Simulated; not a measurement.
# Sn2Ir (Fm-3m): further runs

One crystal, Sn2Ir, is run at these levels: revPBE, BLYP; tasks: band structure.

Everything below comes from runs of the program. Logs are shortened: lines on timing, memory, paths and dates and some standing lists are left out, and cuts for length are marked.

### 1 The crystal as given

The structure is cubic, space group Fm-3m (No. 225). Conventional cell: a = 6.338 Å, b = 6.338 Å, c = 6.338 Å, α = 90.00°, β = 90.00°, γ = 90.00°. Around Ir (site symmetry m-3m) lie 8 Sn at 2.74 Å. Sn (site symmetry -43m) is surrounded by 4 Ir at 2.74 Å.

### 2 Band structure, revPBE

File input.yaml:

```yaml
crystal:
  lattice:
    - [0.0, 3.169, 3.169]
    - [3.169, 0.0, 3.169]
    - [3.169, 3.169, 0.0]
  atoms:
    - { symbol: Ir, position: [0.0, 0.0, 0.0] }
    - { symbol: Sn, position: [0.75, 0.75, 0.75] }
    - { symbol: Sn, position: [0.25, 0.25, 0.25] }
hamiltonian:
  xc: revpbe
  pseudopotentials: { kind: paw }
kpoints:
  mp_grid: { grid: [7, 7, 7] }
  band_path:
    path:
      - [[0.0, 0.0, 0.0], [0.5, 0.0, 0.5], [0.5, 0.25, 0.75], [0.375, 0.375, 0.75], [0.0, 0.0, 0.0], [0.5, 0.5, 0.5], [0.625, 0.25, 0.625], [0.5, 0.25, 0.75], [0.5, 0.5, 0.5], [0.375, 0.375, 0.75]]
      - [[0.625, 0.25, 0.625], [0.5, 0.0, 0.5]]
    npoints: 14
scf:
  occupations: { method: fermi_dirac, width: 0.05 }
  n_extra_bands: 7
output:
  forces: true
  stress: true
  eigenvalues: true
  fatbands: true
  write_density: true
  write_potential: true
  elf: true
  volumetric_format: npy
```

Potentials or basis: built-in PAW.

Started as:

```sh
$ dft run input.yaml --threads 2 --pin off --max-ram 5632MiB --backend cpu --events-out ev --progress --plain --runs-dir out
```

Output:

```text
Warning: RAYON_NUM_THREADS=2 ignored (pool sized by the plan → 2); use --threads N
scf.n_extra_bands = 7 over 23 filled bands (N_el = 45.0): the run solves 30 bands
Engine: dft, x86_64-unknown-linux-gnu
Pseudopotentials: kind: paw
Pseudopotential: Ir, paw, valence charge 17, recommended cutoff 420 eV (normal), Ir.paw
Pseudopotential: Sn, paw, valence charge 14, recommended cutoff 420 eV (normal), Sn.paw
Functional definition: revPBE
  parameter kappa = 1.245
  parameter beta = 0.06672455060314922
  exchange = pbe_x(kappa = kappa, mu = beta*pi^2/3)
  correlation = pbe_c(beta = beta)
Crystal: 3 atoms, lattice volume = 63.650 Å³
Basis set: ecut = 420 eV, 1243 PW (Γ), exchange–correlation on 60×60×60 points (8 copies of the dense FFT grid, shifted against one another)
Bands: 30, of which v1, the nominal top of the filled ones, is band 23 counted from 1 (22 counted from 0)
Symmetry: 48 space group operations
Space group: Fm-3m (ITA 225), of the structure as read, at distance tolerance 4.0e-5 Å
k-points: 20 of 343
Non-local potential: Ir, projectors of the file, l = 0: 3, l = 1: 2, l = 2: 2, l = 3: 1
Non-local potential: Sn, projectors of the file, l = 0: 2, l = 1: 2, l = 2: 2, l = 3: 2
PAW form: soft (Blöchl's): semilocal exchange-correlation on the pseudo side does not see the compensation charge
PAW frozen core: Ir, regenerated for the run's functional, and the local potential with it (the file was generated under x = pbe(κ = 0.804, μ = 0.2195149727645171), c = pbe(β = 0.06672455060314922))
PAW frozen core: Sn, regenerated for the run's functional, and the local potential with it (the file was generated under x = pbe(κ = 0.804, μ = 0.2195149727645171), c = pbe(β = 0.06672455060314922))
PAW one-centre angular grid: Ir, 590 points (default); XC on 64 Gauss nodes
PAW one-centre angular grid: Sn, 590 points (default); XC on 64 Gauss nodes
Initial density: superposition of atomic densities (neutral atoms: chi_scale 0, normalization atom), corrected by the library's trained network
Initial wavefunctions: pseudopotential atomic-orbital guess
Functional: x = revpbe(κ = 1.245, μ = 0.2195149727645171), c = pbe(β = 0.06672455060314922)
SCF iter   1: F=—  HF=-24006.217942 eV  |F-HF|=—  |Δ(HF+E_count)|=         —  Δρ=3.82e-3  dr2=1.30e-2  ethr=1.77e-3  ⟨swp⟩=6.5  Hψ=2693  notcnv=0
preconditioner: auto → none  [insulator: Δε(μ)=0.179 eV  Ē_g=18.839 eV  σ=0.050 eV  W_gap=0.67  n_scr=14 (ndim 8)  ℏωp=28.3 eV  f_vac=0.036  D(μ)=0.72/eV (n_scr^D=0)  ε∞_Penn≈3.3]
SCF iter   2: F=—  HF=-24006.220202 eV  |F-HF|=—  |Δ(HF+E_count)|=   2.26e-3  Δρ=4.58e-3  dr2=2.42e-2  ethr=2.90e-5  ⟨swp⟩=2.0  Hψ=1079  notcnv=0  defer=37
SCF iter   3: F=—  HF=-24006.215818 eV  |F-HF|=—  |Δ(HF+E_count)|=   4.38e-3  Δρ=6.67e-4  dr2=1.75e-4  ethr=2.90e-5  ⟨swp⟩=2.0  Hψ=782  notcnv=0  defer=37
SCF iter   4: F=—  HF=-24006.215936 eV  |F-HF|=—  |Δ(HF+E_count)|=   1.18e-4  Δρ=2.07e-4  dr2=8.02e-6  ethr=3.88e-7  ⟨swp⟩=2.0  Hψ=722  notcnv=0  defer=37
SCF iter   5: F=—  HF=-24006.215969 eV  |F-HF|=—  |Δ(HF+E_count)|=   3.29e-5  Δρ=2.50e-5  dr2=1.60e-7  ethr=1.78e-8  ⟨swp⟩=3.0  Hψ=1092  notcnv=0  defer=37
SCF iter   6: F=-24006.215970 eV  HF=-24006.215970 eV  |F-HF|=2.21e-8  |Δ(HF+E_count)|=   1.19e-6  Δρ=3.43e-6  dr2=7.38e-9  ethr=2.22e-10  ⟨swp⟩=13.4  Hψ=4552  notcnv=0
SCF 1 converged in 6 iterations: F = -24006.215970 eV  dr2 = 7.38e-9
NSCF: frozen V_eff on 142 k-points
SCF converged after 6 iterations
Free energy (F): -24006.215970 eV
Harris-Foulkes:  -24006.215970 eV  (|F-HF|=2.21e-8)
Internal energy: -24006.208918 eV  (E = F + TS)
E sigma→0 (E₀):  -24006.212444 eV
Entropy (-TS):   -0.007053 eV (-2.351 meV/atom)
Fermi energy:    14.901709 eV
--- Per-component energies (eV) ---
  E_band       = -298.691991
  E_kinetic    = 1002.370262
  E_local      = -3254.456900  (includes V_loc(G=0)·N_el)
  E_nonlocal   = 9.144065
  E_hartree    = 1695.108936
  E_xc         = -1034.204244
  E_vxc        = -492.030370  (∫ρ·V_xc dr)
  E_paw        = -17524.819707  (= ΣΔE_a)
  E_vpaw       = -953.939975  (= ΣTr[D̂ρ^β])
  E_aug_tail   = 0.000067  (compensation charges beyond the density's cutoff)
  E_ewald      = -4899.366238
  E_core_change = 0.014841  (= ΣΔE_core)
  E_smearing   = -0.007053  (= −TS)
  E_closure    = 0.000000  (closes the sum)
  Σ components = -24006.215970   (vs F -24006.215970, Δ=0.00e0)
--- Forces (eV/Å), atoms counted from 1 ---
  atom   1  Ir    -0.00000000     0.00000000     0.00000000
  atom   2  Sn    -0.00000000    -0.00000000     0.00000000
  atom   3  Sn    -0.00000000    -0.00000000     0.00000000
  max |Σ_I F_I| component: 3.24e-17 eV/Å
--- Stress (GPa, compression-positive) ---
        6.988886      -0.000000      -0.000000
        0.000000       6.988886       0.000000
       -0.000000       0.000000       6.988886
  P = ⅓ Tr σ = 6.9889 GPa (69.889 kbar)
--- Band table (eV; the first three rows and the last of 20) ---
  k-point 0: bands = ["-76.6035", "-33.5636", "-33.5636", "-33.5636", "-6.6923", "-6.6923", "-6.5747", "-6.5747", "-6.5747", "-6.4165", "-6.4165", "-6.4165", "-6.2824", "-6.2824", "3.3624", "10.4975", "10.4975", "10.4975", "12.7343", "12.7343", "12.7858", "18.5260", "18.5260", "18.5260", "18.8568", "18.8568", "18.8568", "19.4926", "19.4926", "19.4926"]
  k-point 1: bands = ["-76.6035", "-33.5639", "-33.5637", "-33.5637", "-6.6723", "-6.6723", "-6.5727", "-6.5667", "-6.5667", "-6.4238", "-6.4238", "-6.4212", "-6.3034", "-6.3034", "3.6150", "9.6688", "10.6239", "10.6239", "12.6470", "12.6470", "13.7103", "16.0323", "17.4085", "17.4085", "18.6839", "19.0916", "19.0916", "20.1093", "20.3968", "20.3968"]
  k-point 2: bands = ["-76.6035", "-33.5645", "-33.5637", "-33.5637", "-6.6164", "-6.6164", "-6.5594", "-6.5443", "-6.5443", "-6.4447", "-6.4447", "-6.4409", "-6.3617", "-6.3617", "4.3440", "8.3796", "10.9042", "10.9042", "12.5657", "12.5657", "13.4258", "15.4415", "16.0673", "16.0673", "17.9641", "19.1020", "19.1020", "20.9198", "21.9211", "21.9211"]
  k-point 19: bands = ["-76.6035", "-33.5646", "-33.5644", "-33.5639", "-6.6001", "-6.5890", "-6.5634", "-6.5325", "-6.4939", "-6.4874", "-6.4633", "-6.4401", "-6.3968", "-6.3753", "7.0389", "7.1320", "9.3570", "10.3231", "12.1783", "12.1861", "12.7076", "13.0560", "14.0808", "17.5859", "18.9566", "20.2788", "21.4958", "21.6818", "23.8282", "25.6112"]
```

It took 4 s on 2 threads of Intel Xeon Platinum 8488C (Sapphire Rapids), shared host; peak memory 0.47 GiB.

Results:

* Free energy: -24006.2160 eV
* Pressure: 7.0 GPa
* Band gap on the k mesh: none (metal or under the smearing width)

Levels at the corners of the path, in eV from the Fermi level:
```
point  band 20  band 21  band 22  band 23  band 24  band 25  band 26  band 27
    Γ    -2.17    -2.12     3.62     3.62     3.62     3.96     3.96     3.96
    X    -2.49    -2.49    -2.20    -2.00     1.34     3.43     8.25     8.25
    W    -2.50    -2.47    -2.04    -0.82     3.43     3.43     5.50     5.99
    K    -2.72    -2.19    -1.54    -1.19     1.93     4.75     5.69     6.03
    Γ    -2.17    -2.12     3.62     3.62     3.62     3.96     3.96     3.96
    L    -2.08    -2.08    -0.05    -0.05     1.39     2.66     4.20     4.20
    U    -2.72    -2.19    -1.54    -1.19     1.93     4.75     5.69     6.03
    W    -2.50    -2.47    -2.04    -0.82     3.43     3.43     5.50     5.99
    L    -2.08    -2.08    -0.05    -0.05     1.39     2.66     4.20     4.20
    K    -2.72    -2.19    -1.54    -1.19     1.93     4.75     5.69     6.03
    U    -2.72    -2.19    -1.54    -1.19     1.93     4.75     5.69     6.03
    X    -2.49    -2.49    -2.20    -2.00     1.34     3.43     8.25     8.25
```

Caveat: spin-orbit coupling is left out, which moves the levels of the heavy elements; the PAW data sets come from PBE, with cores solved anew for the run's functional, which leaves a small shift of forces and pressure.

### 3 Band structure, BLYP

Changes to input.yaml since step 2:

```diff
@@ -10,3 +10,3 @@
 hamiltonian:
-  xc: revpbe
+  xc: blyp
   pseudopotentials: { kind: paw }
@@ -26,6 +26,2 @@
   eigenvalues: true
-  fatbands: true
-  write_density: true
-  write_potential: true
-  elf: true
-  volumetric_format: npy
+  fatbands: false
```

Potentials or basis: built-in PAW.

Started as:

```sh
$ dft run input.yaml --threads 2 --pin off --max-ram 5632MiB --backend cpu --events-out ev --progress --plain --runs-dir out
```

Run time: 2.7 s. Hardware: 2 threads of Intel Xeon Platinum 8488C (Sapphire Rapids), shared host; peak memory 0.45 GiB.

It converged, with:

| Item | Value |
| --- | --- |
| Free energy | -24042.2847 eV |
| Pressure | 12.7 GPa |
| Band gap on the k mesh | none (metal or under the smearing width) |

Levels at the corners of the path, in eV from the Fermi level:
```csv
point,band 21,band 22,band 23,band 24,band 25,band 26
Γ,-2.11,3.66,3.66,3.66,3.97,3.97
X,-2.45,-2.12,-1.95,1.25,3.57,8.12
W,-2.43,-1.99,-0.76,3.39,3.39,5.56
K,-2.15,-1.48,-1.13,1.89,4.86,5.59
Γ,-2.11,3.66,3.66,3.66,3.97,3.97
L,-2.03,0.05,0.05,1.38,2.51,4.23
U,-2.15,-1.48,-1.13,1.89,4.86,5.59
W,-2.43,-1.99,-0.76,3.39,3.39,5.56
L,-2.03,0.05,0.05,1.38,2.51,4.23
K,-2.15,-1.48,-1.13,1.89,4.86,5.59
U,-2.15,-1.48,-1.13,1.89,4.86,5.59
X,-2.45,-2.12,-1.95,1.25,3.57,8.12
```

Caveat: spin-orbit coupling is left out, which moves the levels of the heavy elements; the PAW data sets come from PBE, with cores solved anew for the run's functional, which leaves a small shift of forces and pressure.
